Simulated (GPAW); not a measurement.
# GaP (F-43m) in GPAW: settings compared

The runs below take GaP through equation of state, with LDA, M06-L+D4, BLYP, revPBE+D4, OLYP+D4.

Everything below comes from runs of GPAW 26.7.0. Logs are shortened: lines on timing, memory, paths and dates and some standing lists are left out, and cuts for length are marked. The log counts tension as positive stress, the text compression.

**The experiment to reproduce.**

From “Phosphorous dimerization in GaP at high pressure”, 2017, arxiv:1709.06667, for a bulk crystal of GaP: bulk modulus 87.5 ± 0.6 GPa.

The runs below are set against these values where they give the same quantity.

**1. The crystal as given**

Symmetry: F-43m, No. 216, cubic system. The conventional cell has a = 5.451 Å, b = 5.451 Å, c = 5.451 Å, α = 90.00°, β = 90.00°, γ = 90.00°. Ga (site symmetry -43m) is surrounded by 4 P at 2.36 Å. P (site symmetry -43m) has 4 Ga at 2.36 Å as nearest neighbours.

**2. Equation of state, LDA**

Input file run.py:

```python
from ase.eos import EquationOfState
from ase.io import Trajectory, read
from ase.units import GPa
from gpaw import GPAW, PW, setup_paths

setup_paths.insert(0, '.')

atoms = read('GaP.xyz')

traj = Trajectory('eos.traj', 'w')
volumes, energies = [], []
for x in [0.94, 0.96, 0.98, 1.0, 1.02, 1.04, 1.06]:
    a = atoms.copy()
    a.set_cell(atoms.cell * x**(1 / 3), scale_atoms=True)
    calc = GPAW(mode=PW(600),
                xc='LDA',
                kpts={'size': (8, 8, 8), 'gamma': True},
                occupations={'name': 'fermi-dirac', 'width': 0.05},
                setups={'Ga': 'jth', 'P': 'jth'},
                nbands=-7,
                convergence={'density': 1e-05, 'energy': 1e-05},
                maxiter=150,
                txt=f'eos-{x:.2f}.txt')
    a.calc = calc
    energies.append(a.get_potential_energy(force_consistent=True))
    volumes.append(a.get_volume())
    p = -a.get_stress()[:3].mean() / GPa
    calc.write(f'eos-{x:.2f}.gpw')
    traj.write(a)
    print(f'{x:.2f} {volumes[-1]:10.4f} A^3 {energies[-1]:14.6f} eV {p:9.3f} GPa', flush=True)

v0, e0, B = EquationOfState(volumes, energies, eos='birchmurnaghan').fit()
print(f'V0 = {v0:.4f} A^3, E0 = {e0:.6f} eV, B0 = {B / GPa:.2f} GPa')
```

Input file GaP.xyz:

```xyz
2
Lattice="0.0000000000 2.7252500000 2.7252500000 2.7252500000 0.0000000000 2.7252500000 2.7252500000 2.7252500000 0.0000000000" Properties=species:S:1:pos:R:3 pbc="T T T"
Ga     0.0000000000      0.0000000000      0.0000000000
P      4.0878750000      4.0878750000      4.0878750000
```

Potentials or basis: JTH PAW 2.0, LDA, pw.

Started as:

```sh
OMP_NUM_THREADS=1 python run.py
```

Standard output:

```text
__  _  _
 | _ |_)|_||  |
 |__||  | ||/\| - 26.7.0

Input parameters:
  mode=PW(ecut=600.0),
  convergence={'density': 1e-05, 'energy': 1e-05},
  kpts=MonkhorstPack(size=(8, 8, 8), gamma=True),
  maxiter=150,
  nbands=-7,
  occupations=Occupations(name='fermi-dirac', width=0.05),
  setups={'Ga': 'jth', 'P': 'jth'},
  xc=XC(name='LDA')

Diagonalizing LCAO Hamiltonian
Converting LCAO to pw mode

                    P

       Ga

Atoms  # Å, Bohr magnetons
|   | symbol |        x |        y |        z |    initial magnetic moments |
|---|--------|----------|----------|----------|-----------------------------|
| 0 |     Ga | 0.000000 | 0.000000 | 0.000000 | ( 0.0000,  0.0000,  0.0000) |
| 1 |      P | 4.004426 | 4.004426 | 4.004426 | ( 0.0000,  0.0000,  0.0000) |

Unit cell  # Å
| periodic |        x |        y |        z |  lengths |    angles |
|----------|----------|----------|----------|----------|-----------|
|      yes | 0.000000 | 2.669617 | 2.669617 | 3.775409 | 60.000000 |
|      yes | 2.669617 | 0.000000 | 2.669617 | 3.775409 | 60.000000 |
|      yes | 2.669617 | 2.669617 | 0.000000 | 3.775409 | 60.000000 |

Number of symmetries: 24
Symmetry operations  # r_c * U_cc + t_c -> r_c
|    | kind |            matrix            |
|----|------|------------------------------|
|  0 |  E   |  1, 0, 0,  0, 1, 0,  0, 0, 1 |
|  1 |  σ   |  1, 0, 0,  0, 0, 1,  0, 1, 0 |
|  2 |  σ   |  1, 0,-1,  0, 1,-1,  0, 0,-1 |
|  3 |  C3  |  1, 0,-1,  0, 0,-1,  0, 1,-1 |
|  4 |  C3  |  1,-1, 0,  0,-1, 1,  0,-1, 0 |
|  5 |  σ   |  1,-1, 0,  0,-1, 0,  0,-1, 1 |
|  6 |  σ   |  0, 1, 0,  1, 0, 0,  0, 0, 1 |
|  7 |  C3  |  0, 1, 0,  0, 0, 1,  1, 0, 0 |
|  8 |  C2  |  0, 1,-1,  1, 0,-1,  0, 0,-1 |
|  9 |  S4  |  0, 1,-1,  0, 0,-1,  1, 0,-1 |
| 10 |  C3  |  0, 0, 1,  1, 0, 0,  0, 1, 0 |
| 11 |  σ   |  0, 0, 1,  0, 1, 0,  1, 0, 0 |
| 12 |  S4  |  0, 0,-1,  1, 0,-1,  0, 1,-1 |
| 13 |  C3  |  0, 0,-1,  0, 1,-1,  1, 0,-1 |
| 14 |  S4  |  0,-1, 1,  1,-1, 0,  0,-1, 0 |
| 15 |  C2  |  0,-1, 1,  0,-1, 0,  1,-1, 0 |
| 16 |  C3  |  0,-1, 0,  1,-1, 0,  0,-1, 1 |
| 17 |  S4  |  0,-1, 0,  0,-1, 1,  1,-1, 0 |
| 18 |  S4  | -1, 1, 0, -1, 0, 1, -1, 0, 0 |
| 19 |  C3  | -1, 1, 0, -1, 0, 0, -1, 0, 1 |
| 20 |  C3  | -1, 0, 1, -1, 1, 0, -1, 0, 0 |
| 21 |  S4  | -1, 0, 1, -1, 0, 0, -1, 1, 0 |
| 22 |  σ   | -1, 0, 0, -1, 1, 0, -1, 0, 1 |
| 23 |  C2  | -1, 0, 0, -1, 0, 1, -1, 1, 0 |

BZ-sampling:
  Number of BZ points: 512
  Number of IBZ points: 29

  Monkhorst-Pack size: [8, 8, 8]
  Monkhorst-Pack shift: [0.0625, 0.0625, 0.0625]

K-points  # in reciprocal-cell coordinates
|     |                                coordinates |     weight |
|-----|--------------------------------------------|------------|
|   0 | (  0.00000000,   0.00000000,   0.00000000) | 0.00195312 |
|   1 | (  0.12500000,   0.12500000,   0.00000000) | 0.01171875 |
|   2 | (  0.12500000,   0.12500000,   0.12500000) | 0.01562500 |
|   3 | (  0.25000000,   0.12500000,   0.12500000) | 0.02343750 |
|   4 | (  0.25000000,   0.25000000,   0.00000000) | 0.01171875 |
|   5 | (  0.25000000,   0.25000000,   0.12500000) | 0.04687500 |
|   6 | (  0.25000000,   0.25000000,   0.25000000) | 0.01562500 |
|   7 | (  0.37500000,   0.25000000,  -0.37500000) | 0.04687500 |
|   8 | (  0.37500000,   0.25000000,   0.12500000) | 0.04687500 |
|   9 | (  0.37500000,   0.25000000,   0.25000000) | 0.04687500 |
| ... |                                            |            |
|  28 | (  0.50000000,   0.50000000,   0.50000000) | 0.00781250 |

Plane wave coefficients: 1287
Cutoff: 600.0 eV

Spin-components: 1 (collinear spins)
Bands:           16
Projectors:      10
Spin-degeneracy: 2
Datatype:        complex128

Parallelization:
  kpt:    1
  domain: 1
  band:   1

Density:
  Valence electrons: 18.0
  Components: 1
  Grid points: [24 24 24]
  Charge: 0.0  # |e|

Potential:
  Grid points: [24 24 24]

species:
  Ga:
    name:    Gallium
    Z:       31.0
    valence: 13
    core:    18
    charge:  0.0  # [|e|]
    compensation charges:
      type: bessel
      rc: 0.96  # [Å]
      lmax: 2
    cutoffs:
      filter: 1.11  # [Å]
      core: 2.14  # [Å]
    projectors
    | kind |    occ | energy [eV] | rcut [Å] |
    |------|--------|-------------|----------|
    |   4s |  2.000 |      -9.170 |    1.113 |
    |    s |        |      40.817 |    1.113 |
    |   4p |  1.000 |      -2.733 |    1.113 |
    |    p |        |      27.211 |    1.113 |
    |   3d | 10.000 |     -19.407 |    1.006 |
    |    d |        |       0.000 |    1.006 |

    Using partial waves for Ga as LCAO basis

  P:
    name:    Phosphorus
    Z:       15.0
    valence: 5
    core:    10
    charge:  0.0  # [|e|]
    compensation charges:
      type: sinc
      rc: 0.85  # [Å]
      lmax: 2
    cutoffs:
      filter: 0.85  # [Å]
      core: 1.86  # [Å]
    projectors
    | kind |    occ | energy [eV] | rcut [Å] |
    |------|--------|-------------|----------|
    |   3s |  2.000 |     -14.017 |    0.851 |
    |    s |        |      40.817 |    0.851 |
    |   3p |  3.000 |      -5.597 |    0.851 |
    |    p |        |      40.817 |    0.851 |

    Using partial waves for P as LCAO basis

Reference energy: -62093.948082  # eV

eigensolver:
  PPCG
  Converge bands: occupied
  niter=2

density mixing:
  MSR1-Mixer
  Pratt-step length: 0.05
  Maximum mixing coefficient: 0.75
  Old densities: 10
  SVD Regularization: 0.005
  Good broyden scale: 1.0
  Trust region scale: 1.0
  Backstep threshold: 4.0
  History deletion threshold: 6.0
  Fourier metric: weight=20.0, sigma=0.015

occupation numbers:
  Fermi-Dirac:
    width: 0.0500  # eV

poisson solver:
  ecut: 4800.0  # eV

xc functional:
  name: None

convergence criteria:
- Maximum integral of absolute [dens]ity change: 1e-05 electrons / valence electron
- Maximum [total energy] change in last 3 cyles: 1e-05 eV / valence electron
- Maximum integral of absolute [eigenst]ate change: 4e-08 eV^2 / valence electron
maximum number of iterations: 150

SCF iterations
|iter     | |      energy | eigst |  dens |
|---------|-|-------------|-------|-------|
|iter:   1| |  -10.755908 | -0.34 |       |
|iter:   2| |  -10.719730 | -1.83 | -1.18 |
|iter:   3| |  -10.497242 | -2.32 | -1.21 |
|iter:   4| |  -10.489520 | -3.16 | -1.87 |
|iter:   5| |  -10.489197 | -4.49 | -2.58 |
|iter:   6| |  -10.489221 | -5.52 | -2.96 |
|iter:   7| |  -10.489221c| -7.12 | -3.96 |
|iter:   8| |  -10.489221c| -7.62c| -4.45 |
|iter:   9| |  -10.489221c| -8.32c| -5.59c|

Converged in 9 steps
Energy contributions relative to reference atoms: (reference = -62093.948082)

Energy contributions:
  Kinetic:          13.442450
  Coulomb:         -10.961193
  Zero:             -0.067210
  External:          0.000000
  Xc:              -12.903268
  Entropy:          -0.000000
  Spinorbit:         0.000000
  ----------------------------
  Free energy:     -10.489221
  Extrapolated:    -10.489221

dipole moment: (-9.990706, -9.990706, -9.990706)  # |e|*Ang

Fermi level: 5.747
Eigenvalues  # (at kpt = [0.000, 0.000, 0.000])
| band index |      eig [eV] | occ [0-2] |
|------------|---------------|-----------|
|          0 |        -9.721 |     2.000 |
|          1 |        -9.721 |     2.000 |
|          2 |        -9.721 |     2.000 |
|          3 |        -9.606 |     2.000 |
|          4 |        -9.606 |     2.000 |
|          5 |        -7.925 |     2.000 |
[... 8 lines left out ...]
|         14 |        14.910 |     0.000 |
|         15 |        14.910 |     0.000 |

Gap: 1.378 eV
Transition (v -> c):
  (s=0, k=0, n=8, [0.00, 0.00, 0.00]) -> (s=0, k=24, n=9, [0.50, 0.50, 0.00])
Direct/indirect transitions are different
Direct gap: 2.121 eV
Transition at: (s=0, k=0, n=8, [0.00, 0.00, 0.00])

Stress tensor  # eV/Ang^3
|         x |         y |         z |
|-----------|-----------|-----------|
| -0.016048 |  0.000000 |  0.000000 |
|  0.000000 | -0.016048 |  0.000000 |
|  0.000000 |  0.000000 | -0.016048 |

# Writing to eos-0.94.gpw (mode='')
```

Run time: 60 s. Hardware: 1 thread of Intel Xeon Platinum 8488C (Sapphire Rapids), shared host; peak memory 0.26 GiB.

What came out:

- Equilibrium volume: 19.56 Å³/atom
- Bulk modulus: 90 GPa
- Pressure derivative of the bulk modulus: 4.6

Energy against volume, from the lowest point:
```csv
volume (Å³/atom),energy (meV/atom)
19.026,4.05
19.431,0.00
19.836,0.91
20.240,6.06
20.645,15.28
21.050,27.86
21.455,43.56
```

Caveat: the program truncates these outside data sets. LDA usually gives volumes a few per cent too small.

**3. Equation of state, M06-L+D4**

Input file run.py:

```python
import spglib
from ase import Atoms
from ase.calculators.mixing import SumCalculator
from ase.eos import EquationOfState
from ase.io import Trajectory, read
from ase.units import GPa
from dftd4.ase import DFTD4
from gpaw import GPAW, PW

atoms = read('GaP.cif')
cell, positions, numbers = spglib.find_primitive(
    (atoms.cell[:], atoms.get_scaled_positions(), atoms.numbers), symprec=1e-4)
atoms = Atoms(numbers, cell=cell, scaled_positions=positions, pbc=True)

traj = Trajectory('eos.traj', 'w')
volumes, energies = [], []
for x in [0.94, 0.96, 0.98, 1.0, 1.02, 1.04, 1.06]:
    a = atoms.copy()
    a.set_cell(atoms.cell * x**(1 / 3), scale_atoms=True)
    calc = GPAW(mode=PW(600),
                xc='M06-L',
                kpts={'size': (8, 8, 8), 'gamma': True},
                occupations={'name': 'fermi-dirac', 'width': 0.05},
                nbands=11,
                convergence={'density': 1e-05, 'energy': 1e-05},
                maxiter=150,
                txt=f'eos-{x:.2f}.txt')
    a.calc = SumCalculator([calc, DFTD4(method='m06l')])
    energies.append(a.get_potential_energy())
    volumes.append(a.get_volume())
    p = -a.get_stress()[:3].mean() / GPa
    calc.write(f'eos-{x:.2f}.gpw')
    traj.write(a)
    print(f'{x:.2f} {volumes[-1]:10.4f} A^3 {energies[-1]:14.6f} eV {p:9.3f} GPa', flush=True)

v0, e0, B = EquationOfState(volumes, energies, eos='birchmurnaghan').fit()
print(f'V0 = {v0:.4f} A^3, E0 = {e0:.6f} eV, B0 = {B / GPa:.2f} GPa')
```

Input file GaP.cif:

```cif
data_GaP
_cell_length_a 5.45050000
_cell_length_b 5.45050000
_cell_length_c 5.45050000
_cell_angle_alpha 90.00000000
_cell_angle_beta 90.00000000
_cell_angle_gamma 90.00000000
_space_group_name_H-M_alt 'F-43m'
_space_group_name_Hall 'F -4 2 3'
_space_group_IT_number 216
loop_
_space_group_symop_operation_xyz
'x,y,z'
'y,-x,-z'
'-x,-y,z'
'-y,x,-z'
'x,-y,-z'
'y,x,z'
'-x,y,-z'
'-y,-x,z'
'z,x,y'
'-z,y,-x'
'z,-x,-y'
'-z,-y,x'
'-z,x,-y'
'z,y,x'
'-z,-x,y'
'z,-y,-x'
'y,z,x'
'-x,-z,y'
'-y,z,-x'
'x,-z,-y'
'-y,-z,x'
'x,z,y'
'y,-z,-x'
'-x,z,-y'
'x,y+1/2,z+1/2'
'y,-x+1/2,-z+1/2'
'-x,-y+1/2,z+1/2'
'-y,x+1/2,-z+1/2'
'x,-y+1/2,-z+1/2'
'y,x+1/2,z+1/2'
'-x,y+1/2,-z+1/2'
'-y,-x+1/2,z+1/2'
'z,x+1/2,y+1/2'
'-z,y+1/2,-x+1/2'
'z,-x+1/2,-y+1/2'
'-z,-y+1/2,x+1/2'
'-z,x+1/2,-y+1/2'
'z,y+1/2,x+1/2'
'-z,-x+1/2,y+1/2'
'z,-y+1/2,-x+1/2'
'y,z+1/2,x+1/2'
'-x,-z+1/2,y+1/2'
'-y,z+1/2,-x+1/2'
'x,-z+1/2,-y+1/2'
'-y,-z+1/2,x+1/2'
'x,z+1/2,y+1/2'
'y,-z+1/2,-x+1/2'
'-x,z+1/2,-y+1/2'
'x+1/2,y,z+1/2'
'y+1/2,-x,-z+1/2'
'-x+1/2,-y,z+1/2'
'-y+1/2,x,-z+1/2'
'x+1/2,-y,-z+1/2'
'y+1/2,x,z+1/2'
'-x+1/2,y,-z+1/2'
'-y+1/2,-x,z+1/2'
'z+1/2,x,y+1/2'
'-z+1/2,y,-x+1/2'
'z+1/2,-x,-y+1/2'
'-z+1/2,-y,x+1/2'
'-z+1/2,x,-y+1/2'
'z+1/2,y,x+1/2'
'-z+1/2,-x,y+1/2'
'z+1/2,-y,-x+1/2'
'y+1/2,z,x+1/2'
'-x+1/2,-z,y+1/2'
'-y+1/2,z,-x+1/2'
'x+1/2,-z,-y+1/2'
'-y+1/2,-z,x+1/2'
'x+1/2,z,y+1/2'
'y+1/2,-z,-x+1/2'
'-x+1/2,z,-y+1/2'
'x+1/2,y+1/2,z'
'y+1/2,-x+1/2,-z'
'-x+1/2,-y+1/2,z'
'-y+1/2,x+1/2,-z'
'x+1/2,-y+1/2,-z'
'y+1/2,x+1/2,z'
'-x+1/2,y+1/2,-z'
'-y+1/2,-x+1/2,z'
'z+1/2,x+1/2,y'
'-z+1/2,y+1/2,-x'
'z+1/2,-x+1/2,-y'
'-z+1/2,-y+1/2,x'
'-z+1/2,x+1/2,-y'
'z+1/2,y+1/2,x'
'-z+1/2,-x+1/2,y'
'z+1/2,-y+1/2,-x'
'y+1/2,z+1/2,x'
'-x+1/2,-z+1/2,y'
'-y+1/2,z+1/2,-x'
'x+1/2,-z+1/2,-y'
'-y+1/2,-z+1/2,x'
'x+1/2,z+1/2,y'
'y+1/2,-z+1/2,-x'
'-x+1/2,z+1/2,-y'
loop_
_atom_site_label
_atom_site_type_symbol
_atom_site_symmetry_multiplicity
_atom_site_Wyckoff_symbol
_atom_site_fract_x
_atom_site_fract_y
_atom_site_fract_z
_atom_site_occupancy
Ga1 Ga 4 a 0.0000000000 0.0000000000 0.0000000000 1
P1 P 4 c 0.2500000000 0.2500000000 0.2500000000 1
```

Potentials or basis: GPAW PAW data sets (gpaw-data 1.2.1), pw.

Started as:

```sh
OMP_NUM_THREADS=1 python run.py
```

Standard output:

```text
__  _  _
 | _ |_)|_||  |
 |__||  | ||/\| - 26.7.0

Input parameters:
  mode=PW(ecut=600.0),
  convergence={'density': 1e-05, 'energy': 1e-05},
  kpts=MonkhorstPack(size=(8, 8, 8), gamma=True),
  maxiter=150,
  nbands=11,
  occupations=Occupations(name='fermi-dirac', width=0.05),
  xc=XC(name='M06-L')

Diagonalizing LCAO Hamiltonian
Converting LCAO to pw mode

           P

       Ga

Atoms  # Å, Bohr magnetons
|   | symbol |        x |        y |        z |    initial magnetic moments |
|---|--------|----------|----------|----------|-----------------------------|
| 0 |     Ga | 0.000000 | 0.000000 | 0.000000 | ( 0.0000,  0.0000,  0.0000) |
| 1 |      P | 1.344209 | 1.344209 | 1.344209 | ( 0.0000,  0.0000,  0.0000) |

Unit cell  # Å
| periodic |        x |        y |        z |  lengths |    angles |
|----------|----------|----------|----------|----------|-----------|
|      yes | 0.000000 | 2.688418 | 2.688418 | 3.801997 | 60.000000 |
|      yes | 2.688418 | 0.000000 | 2.688418 | 3.801997 | 60.000000 |
|      yes | 2.688418 | 2.688418 | 0.000000 | 3.801997 | 60.000000 |

Number of symmetries: 24
Symmetry operations  # r_c * U_cc + t_c -> r_c
|    | kind |            matrix            |
|----|------|------------------------------|
|  0 |  E   |  1, 0, 0,  0, 1, 0,  0, 0, 1 |
|  1 |  σ   |  1, 0, 0,  0, 0, 1,  0, 1, 0 |
|  2 |  σ   |  1, 0,-1,  0, 1,-1,  0, 0,-1 |
|  3 |  C3  |  1, 0,-1,  0, 0,-1,  0, 1,-1 |
|  4 |  C3  |  1,-1, 0,  0,-1, 1,  0,-1, 0 |
|  5 |  σ   |  1,-1, 0,  0,-1, 0,  0,-1, 1 |
|  6 |  σ   |  0, 1, 0,  1, 0, 0,  0, 0, 1 |
[... 157 lines left out ...]
|iter:   7| |  -18.298072 | -1.67 | -1.03 |
|iter:   8| |  -18.342730 | -2.29 | -1.33 |
|iter:   9| |  -18.382067 | -2.92 | -1.59 |
|iter:  10| |  -18.399588 | -3.70 | -1.80 |
|iter:  11| |  -18.401625 | -4.47 | -1.87 |
|iter:  12| |  -18.417678 | -3.27 | -1.91 |
|iter:  13| |  -18.435512 | -2.88 | -2.15 |
|iter:  14| |  -18.438782 | -3.02 | -2.73 |
|iter:  15| |  -18.442134 | -3.51 | -3.08 |
|iter:  16| |  -18.440130 | -4.38 | -3.32 |
|iter:  17| |  -18.439696 | -5.07 | -3.56 |
|iter:  18| |  -18.439615 | -5.38 | -3.79 |
|iter:  19| |  -18.439613 | -5.89 | -4.16 |
|iter:  20| |  -18.439611c| -7.38 | -4.46 |
|iter:  21| |  -18.439610c| -6.48 | -4.70 |
|iter:  22| |  -18.439610c| -7.34 | -4.98 |
|iter:  23| |  -18.439610c| -7.68c| -5.39c|

Converged in 23 steps
Energy contributions relative to reference atoms: (reference = -62187.585188)

Energy contributions:
  Kinetic:          21.450166
  Coulomb:         -17.553587
  Zero:              0.006440
  External:          0.000000
  Xc:              -22.342629
  Entropy:          -0.000000
  Spinorbit:         0.000000
  ----------------------------
  Free energy:     -18.439610
  Extrapolated:    -18.439610

dipole moment: (-16.744541, -16.744541, -16.744541)  # |e|*Ang

Fermi level: 6.190
Eigenvalues  # (at kpt = [0.000, 0.000, 0.000])
| band index |      eig [eV] | occ [0-2] |
|------------|---------------|-----------|
|          0 |        -7.878 |     2.000 |
|          1 |         5.308 |     2.000 |
|          2 |         5.308 |     2.000 |
|          3 |         5.308 |     2.000 |
|          4 |         8.058 |     0.000 |
|          5 |         9.709 |     0.000 |
|          6 |         9.709 |     0.000 |
|          7 |         9.709 |     0.000 |
|          8 |        14.409 |     0.000 |
|          9 |        15.451 |     0.000 |
|         10 |        15.451 |     0.000 |

Gap: 1.787 eV
Transition (v -> c):
  (s=0, k=0, n=3, [0.00, 0.00, 0.00]) -> (s=0, k=24, n=4, [0.50, 0.50, 0.00])
Direct/indirect transitions are different
Direct gap: 2.751 eV
Transition at: (s=0, k=0, n=3, [0.00, 0.00, 0.00])

Stress tensor  # eV/Ang^3
|         x |         y |         z |
|-----------|-----------|-----------|
| -0.048959 | -0.000000 | -0.000000 |
| -0.000000 | -0.048959 |  0.000000 |
| -0.000000 |  0.000000 | -0.048959 |

# Writing to eos-0.96.gpw (mode='')
```

stdout:

```text
0.94    38.0519 A^3     -18.543581 eV    10.065 GPa
0.96    38.8616 A^3     -18.587684 eV     7.299 GPa
0.98    39.6712 A^3     -18.618484 eV     4.817 GPa
1.00    40.4808 A^3     -18.637421 eV     2.588 GPa
1.02    41.2904 A^3     -18.645617 eV     0.589 GPa
1.04    42.1000 A^3     -18.644240 eV    -1.204 GPa
1.06    42.9096 A^3     -18.634301 eV    -2.809 GPa
V0 = 41.5710 A^3, E0 = -18.646178 eV, B0 = 93.67 GPa
```

It took 8.1 min on 1 thread of Intel Xeon Platinum 8488C (Sapphire Rapids), shared host; peak memory 0.58 GiB.

What came out:

```yaml
Equilibrium_volume: "20.79 Å³/atom (rough: see the caveat)"
Bulk_modulus: 94 GPa (rough)
```

Energy against volume, from the lowest point:
| volume (Å³/atom) | energy (meV/atom) |
| --- | --- |
| 19.026 | 51.02 |
| 19.431 | 28.97 |
| 19.836 | 13.57 |
| 20.240 | 4.10 |
| 20.645 | 0.00 |
| 21.050 | 0.69 |
| 21.455 | 5.66 |

Caveat: the data sets keep Ga 3d, Li 1s and Be 1s frozen, and some such compounds lay over 1.5 % in volume off other programs; the PAW data sets were made with another functional, which shifts forces and pressure a little.

(Continued in part 2 of 2.)
